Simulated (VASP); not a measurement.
# MgZnO2 (P3m1) in VASP: a series of runs

The runs below take MgZnO2 through G0W0 quasiparticle levels, with PBE, LDA.

Everything below comes from runs of VASP 6.6.1. Logs are shortened: lines on timing, memory, paths and dates and some standing lists are left out, and cuts for length are marked.

## 1. Starting point

The structure is trigonal, space group P3m1 (No. 156). The conventional cell has a = 3.306 Å, b = 3.306 Å, c = 5.209 Å, α = 90.00°, β = 90.00°, γ = 120.00°. Zn (site symmetry 3m) is surrounded by 4 O at 2.01 Å. Mg (site symmetry 3m) has 4 O at 1.99 to 2.01 Å as nearest neighbours. O (site symmetry 3m) has 3 Mg at 1.99 Å and 1 Zn at 2.01 Å as nearest neighbours. O (site symmetry 3m) is surrounded by 3 Zn at 2.01 Å and 1 Mg at 2.01 Å.

The cell comes from a database or a generator and needn't be the stable form of this composition.

## 2. G0W0 quasiparticle levels, PBE

File POSCAR:

```
MgZnO2
1.0
    3.3057012125      0.0000000000      0.0000000000
   -1.6528506062      2.8628212273      0.0000000000
    0.0000000000      0.0000000000      5.2091000000
Zn Mg O
1 1 2
Direct
    0.6666666667      0.3333333333      0.0031840000
    0.3333333333      0.6666666667      0.4967400000
    0.6666666667      0.3333333333      0.3893440000
    0.3333333333      0.6666666667      0.8827320000
```

File INCAR.step1:

```
SYSTEM = MgZnO2
  PREC = Accurate
  ENCUT = 450
  EDIFF = 1E-8
  ISMEAR = 0
  SIGMA = 0.01
  LREAL = .False.
  LASPH = .True.
  NELM = 80
  ALGO = Normal
  LWAVE = .True.
  LCHARG = .False.
  GGA = PE
```

File INCAR.step2:

```
SYSTEM = MgZnO2
  PREC = Accurate
  ENCUT = 450
  EDIFF = 1E-8
  ISMEAR = 0
  SIGMA = 0.01
  LREAL = .False.
  LASPH = .True.
  NELM = 1
  ALGO = Exact
  LWAVE = .True.
  LCHARG = .False.
  GGA = PE
  NBANDS = 46
  LOPTICS = .True.
  ISTART = 1
```

File INCAR.step3:

```
SYSTEM = MgZnO2
  PREC = Accurate
  ENCUT = 450
  EDIFF = 1E-8
  ISMEAR = 0
  SIGMA = 0.01
  LREAL = .False.
  LASPH = .True.
  ALGO = EVGW0
  LWAVE = .False.
  LCHARG = .False.
  GGA = PE
  NELMGW = 1
  NBANDS = 46
  ENCUTGW = 160
  NOMEGA = 50
  PRECFOCK = Fast
  ISTART = 1
  NBANDSGW = 21
```

File KPOINTS:

```
regular mesh
0
Gamma
  4 4 4
  0 0 0
```

Potentials or basis: VASP PAW PBE potentials, release 64 (Zn_GW, Mg_GW, O_GW).

Started as:

```console
cat potpaw_PBE.64/Zn_GW/POTCAR potpaw_PBE.64/Mg_GW/POTCAR potpaw_PBE.64/O_GW/POTCAR > POTCAR
cp INCAR.step1 INCAR
mpirun -np 1 vasp_std > vasp.out
cp INCAR.step2 INCAR
mpirun -np 1 vasp_std > vasp.out
cp INCAR.step3 INCAR
mpirun -np 1 vasp_std > vasp.out
```

OUTCAR:

```text
SYSTEM = MgZnO2
   PREC = Accurate
   ENCUT = 450
   EDIFF = 1E-8
   ISMEAR = 0
   LREAL = .False.
   LASPH = .True.
   GGA = PE
   NELMGW = 1
   ENCUTGW = 160
   PRECFOCK = Fast
   ISTART = 1

 ion  position               nearest neighbor table
   1  0.667  0.333  0.003-   4 2.01   4 2.01   4 2.01   3 2.01
   2  0.333  0.667  0.497-   3 1.99   3 1.99   3 1.99   4 2.01
   3  0.667  0.333  0.389-   2 1.99   2 1.99   2 1.99   1 2.01
   4  0.333  0.667  0.883-   1 2.01   1 2.01   1 2.01   2 2.01

  LATTYP: Found a hexagonal cell.
 ALAT       =     3.3057012125
 C/A-ratio  =     1.5757927487

  Lattice vectors:

 A1 = (   3.3057012125,   0.0000000000,   0.0000000000)
 A2 = (  -1.6528506062,   2.8628212273,   0.0000000000)
 A3 = (   0.0000000000,   0.0000000000,   5.2091000000)

Analysis of symmetry for initial positions (statically):
=====================================================================
 Subroutine PRICEL returns:
 Original cell was already a primitive cell.

 Routine SETGRP: Setting up the symmetry group for a
 hexagonal supercell.

 Subroutine GETGRP returns: Found  6 space group operations
 (whereof  6 operations were pure point group operations)
 out of a pool of 24 trial point group operations.

The static configuration has the point symmetry C_3v.

Analysis of symmetry for dynamics (positions and initial velocities):
=====================================================================
 Subroutine PRICEL returns:
 Original cell was already a primitive cell.

 Routine SETGRP: Setting up the symmetry group for a
 hexagonal supercell.

 Subroutine GETGRP returns: Found  6 space group operations
 (whereof  6 operations were pure point group operations)
 out of a pool of 24 trial point group operations.

The dynamic configuration has the point symmetry C_3v.

 Subroutine INISYM returns: Found  6 space group operations
 (whereof  6 operations are pure point group operations),
 and found     1 'primitive' translations

----------------------------------------------------------------------------------------

                                     Primitive cell

  volume of cell :      49.2970

  direct lattice vectors                    reciprocal lattice vectors
     3.305701212  0.000000000  0.000000000     0.302507679  0.174652890  0.000000000
    -1.652850606  2.862821227  0.000000000     0.000000000  0.349305779  0.000000000
     0.000000000  0.000000000  5.209100000     0.000000000  0.000000000  0.191971742

  length of vectors
     3.305701212  3.305701212  5.209100000     0.349305779  0.349305779  0.191971742

  position of ions in fractional coordinates (direct lattice)
     0.666666667  0.333333333  0.003184000
     0.333333333  0.666666667  0.496740000
     0.666666667  0.333333333  0.389344000
     0.333333333  0.666666667  0.882732000

  ion indices of the primitive-cell ions
   primitive index   ion index
                 1           1
                 2           2
                 3           3
                 4           4

----------------------------------------------------------------------------------------

 KPOINTS: regular mesh

Automatic generation of k-mesh.
 Grid dimensions read from file:
 generate k-points for:    4    4    4

 Generating k-lattice:

  Cartesian coordinates                     Fractional coordinates (reciprocal lattice)
     0.075626920  0.043663222  0.000000000     0.250000000  0.000000000  0.000000000
     0.000000000  0.087326445  0.000000000     0.000000000  0.250000000  0.000000000
     0.000000000  0.000000000  0.047992935     0.000000000  0.000000000  0.250000000

  Length of vectors
     0.087326445  0.087326445  0.047992935

  Shift w.r.t. Gamma in fractional coordinates (k-lattice)
     0.000000000  0.000000000  0.000000000

 Subroutine IBZKPT returns following result:
 ===========================================

 Found     13 irreducible k-points:

 Following reciprocal coordinates:
            Coordinates               Weight
  0.000000  0.000000  0.000000      1.000000
  0.250000  0.000000  0.000000      6.000000
  0.500000  0.000000  0.000000      3.000000
  0.250000  0.250000  0.000000      6.000000
  0.000000  0.000000  0.250000      2.000000
  0.250000  0.000000  0.250000      6.000000
  0.000000  0.250000  0.250000      6.000000
  0.500000  0.000000  0.250000      6.000000
  0.250000  0.250000  0.250000     12.000000
  0.000000  0.000000  0.500000      1.000000
  0.250000  0.000000  0.500000      6.000000
  0.500000  0.000000  0.500000      3.000000
  0.250000  0.250000  0.500000      6.000000
   k-points           NKPTS =     13   k-points in BZ     NKDIM =     64   number of bands    NBANDS=     46
   number of dos      NEDOS =    301   number of ions     NIONS =      4
   total plane-waves  NPLWV =  20736
   dimension x,y,z NGX =    24 NGY =   24 NGZ =   36
   dimension x,y,z NGXF=    48 NGYF=   48 NGZF=   72
   ions per type =               1   1   2
   NGX,Y,Z   is equivalent  to a cutoff of  12.07, 12.07, 11.49 a.u.
   NGXF,Y,Z  is equivalent  to a cutoff of  24.14, 24.14, 22.98 a.u.
 SYSTEM =  MgZnO2
   PREC   = accura    normal or accurate (medium, high low for compatibility)
   ISTART =      1    job   : 0-new  1-cont  2-samecut
   ICHARG =      0    charge: 1-file 2-atom 10-const
   ISPIN  =      1    spin polarized calculation?
   LNONCOLLINEAR =      F non collinear calculations
   LSORBIT =      F    spin-orbit coupling
   LASPH  =      T    aspherical Exc in radial PAW
   ENCUT  =  450.0 eV  33.07 Ry    5.75 a.u.   5.72  5.72  9.01*2*pi/ulx,y,z
   NELM   =     60;   NELMIN=  2; NELMDL=  0     # of ELM steps
   EDIFF  = 0.1E-07   stopping-criterion for ELM
   LREAL  =      F    real-space projection
   EDIFFG = 0.1E-06   stopping-criterion for IOM
   NSW    =      0    number of steps for IOM
   IBRION =     -1    ionic relax: 0-MD 1-quasi-New 2-CG
   NFREE  =      0    steps in history (QN), initial steepest desc. (CG)
   ISIF   =      0    stress and relaxation
   ISYM   =      3    0-nonsym 1-usesym 2-fastsym
   POTIM  = 0.5000    time-step for ionic-motion
   TEBEG  =    0.0;   TEEND  =   0.0 temperature during run
   PSTRESS=    0.0 pullay stress
   NELECT =      26.0000    total number of electrons
   NUPDOWN=      -1.0000    fix difference up-down
   EMIN   =  10.00;   EMAX   =-10.00  energy-range for DOS
   EFERMI =   0.00;   METHOD = LEGACY
   ISMEAR =     0;   SIGMA  =   0.01  broadening in eV -4-tet -1-fermi 0-gaus
   EFERMI_NEDOS =   21; number of points for ismear=-14 and -15
   IALGO  =     38    algorithm
   IMIX   =      4    mixing-type and parameters
     AMIX     =   0.40;   BMIX     =  1.00
     AMIX_MAG =   1.60;   BMIX_MAG =  1.00
  volume/ion in A,a.u.               =      12.32        83.17
  Fermi-wavevector in a.u.,A,eV,Ry     =   1.322693  2.499528 23.803626  1.749517
  Thomas-Fermi vector in A             =   2.452356
   LORBIT       =      0    0 simple, 1 ext, 2 COOP (PROOUT), +10 PAW based schemes
   GGA     = PE    functional components
   LHFCALC =     T    Hartree Fock is set to
   PRECFOCK=fast      Normal, Fast or Accurate (Low or Medium for compatibility)
   ENCUT4O =  -1.0   cutoff for four orbital integrals eV
   NKREDX  =     1    reduce k-point grid by
   NKREDY  =     1    reduce k-point grid by
   NKREDZ  =     1    reduce k-point grid by
   AEXX    =    1.0000 exact exchange contribution
   HFSCREEN=    0.0000 screening length (either q_TF or 0.3 A-1)
   HFSCREENC=   0.0000 screening length for correlation (either q_TF or 0.3 A-1)
   ENCUTFOCK=  -1.0 apply spherical cutoff to Coloumb kernel
   IVDW    =     0    specifies the selected vdW correction
   LEPSILON=     F    determine dielectric tensor
   LRPA    =     F    only Hartree local field effects (RPA)
   LRPAFORCE           =     F    calculate RPA forces
   ENCUTGW             = 160.0    cutoff for response function in eV
   ENCUTGWSOFT         = 128.0    soft cutoff for Coulomb kernel in GW response function in eV
   ENCUTLF             =  -1.0    cutoff for local field effects
   NELMGW              =     1    number of iterations in solving QP/BSE equation
   NELMHF              =     1    number of iterations in the inner HF iteration
   NKREDLFX            =     1    NKREDLFY  =   1   NKREDLFZ  =   1
 non-spin polarized calculation
 Gauss-broadening in eV      SIGMA  =   0.01
  energy-cutoff  :      450.00
  volume of cell :       49.30
 maximum number of plane-waves:      1087
 NGX is ok and might be reduce to    24
  NGX = 14; NGY = 14; NGZ = 24
   NGX = 11   NGY = 11   NGZ = 19
 maximum number of plane-waves:       238
 NGX is ok and might be reduce to    14

 QP shifts <psi_nk| G(iteration)W_0 |psi_nk>: iteration 1
 for sc-GW calculations column KS-energies equals QP-energies in previous step
 and V_xc(KS)=  KS-energies - (<T + V_ion + V_H > + <T+V_H+V_ion>^1  + <V_x>^1)

 k-point   1 :       0.0000    0.0000    0.0000
  band No.  KS-energies  QP-energies   sigma(KS)   V_xc(KS)     V^pw_x(r,r')   Z            occupation Imag(sigma)

      1     -15.1405     -16.4836     -20.6511     -18.5834     -30.1455       0.6496       2.0000       1.4026
      2     -14.3828     -15.8067     -21.6333     -19.4682     -30.9964       0.6577       2.0000       1.3117
      3      -3.0717      -4.9785     -22.3018     -19.5916     -30.2657       0.7035       2.0000       0.1003
      4      -3.0717      -4.9785     -22.3018     -19.5916     -30.2657       0.7035       2.0000       0.1003
      5      -2.7131      -4.4048     -20.2035     -17.7893     -27.2886       0.7008       2.0000       0.1570
      6      -2.1981      -3.4330     -18.6747     -16.9150     -24.5869       0.7018       2.0000       0.2054
[... 13 lines left out ...]
     20      16.8528      18.3526      -7.1872      -9.0917      -3.0802       0.7875       0.0000      -0.2497
     21      17.3087      18.7037      -7.2357      -8.9919      -3.1729       0.7943       0.0000      -0.2626

 k-point   2 :       0.2500    0.0000    0.0000
  band No.  KS-energies  QP-energies   sigma(KS)   V_xc(KS)     V^pw_x(r,r')   Z            occupation Imag(sigma)

      1     -14.8753     -16.2177     -20.9961     -18.9443     -30.4765       0.6542       2.0000       1.3682
      2     -14.2797     -15.7132     -21.7663     -19.5935     -31.1116       0.6598       2.0000       1.2971
      3      -3.1566      -4.8907     -20.9816     -18.5174     -28.4097       0.7037       2.0000       0.1404
      4      -2.8688      -4.7797     -22.4733     -19.7547     -30.4552       0.7029       2.0000       0.0982
      5      -2.5617      -4.5281     -21.9014     -19.1136     -29.6311       0.7053       2.0000       0.1052
      6      -2.2963      -4.3325     -22.7415     -19.8674     -30.6270       0.7085       2.0000       0.0840
[... 13 lines left out ...]
     20      15.4899      17.1050      -9.0594     -11.1527      -4.7605       0.7715       0.0000      -0.2832
     21      16.8349      18.1232      -7.2530      -8.8912      -3.0980       0.7864       0.0000      -0.2879
[... 233 lines left out ...]
      5      -2.6645      -4.3848     -20.8449     -18.3891     -28.0298       0.7005       2.0000       0.1375
      6      -2.3616      -3.9632     -19.5692     -17.2944     -26.1550       0.7040       2.0000       0.1596
[... 13 lines left out ...]
     20      15.5109      17.1483      -9.7404     -11.8798      -5.3481       0.7654       0.0000      -0.3203
     21      16.5995      17.9433      -7.6843      -9.4103      -3.4032       0.7786       0.0000      -0.3106

 k-point  13 :       0.2500    0.2500    0.5000
  band No.  KS-energies  QP-energies   sigma(KS)   V_xc(KS)     V^pw_x(r,r')   Z            occupation Imag(sigma)

      1     -14.5228     -15.8268     -21.4925     -19.5307     -31.0216       0.6647       2.0000       1.3230
      2     -14.2366     -15.7135     -21.8110     -19.5688     -31.0892       0.6587       2.0000       1.2891
      3      -2.9917      -4.7082     -20.7879     -18.3254     -28.1218       0.6971       2.0000       0.1549
      4      -2.7987      -4.3242     -19.7531     -17.5706     -26.5283       0.6990       2.0000       0.1751
      5      -2.6870      -4.5451     -21.7156     -19.0664     -29.3243       0.7014       2.0000       0.1144
      6      -2.5139      -4.5689     -22.6374     -19.7209     -30.6221       0.7046       2.0000       0.0834
[... 13 lines left out ...]
     20      16.2814      17.5445      -7.3522      -8.9596      -3.1715       0.7858       0.0000      -0.2831
     21      16.8784      18.1903      -7.9448      -9.6168      -3.7118       0.7846       0.0000      -0.3227
```

Wall time 3 min (1 thread of AMD EPYC 9R14 (Zen 4), shared host); peak memory 0.47 GiB.

Results:

| Item | Value |
| --- | --- |
| Band gap on the k mesh, mean-field level | 1.71 eV, direct |
| Quasiparticle gap | 3.48 eV |
| Least direct quasiparticle gap | 3.48 eV |

Caveat: the k mesh is coarse (spacing up to 0.55 Å⁻¹), so the values aren't converged; bands, screening cutoff and mesh are small and nothing is extrapolated, so the quasiparticle values aren't converged.

[end of part 1 of 2]
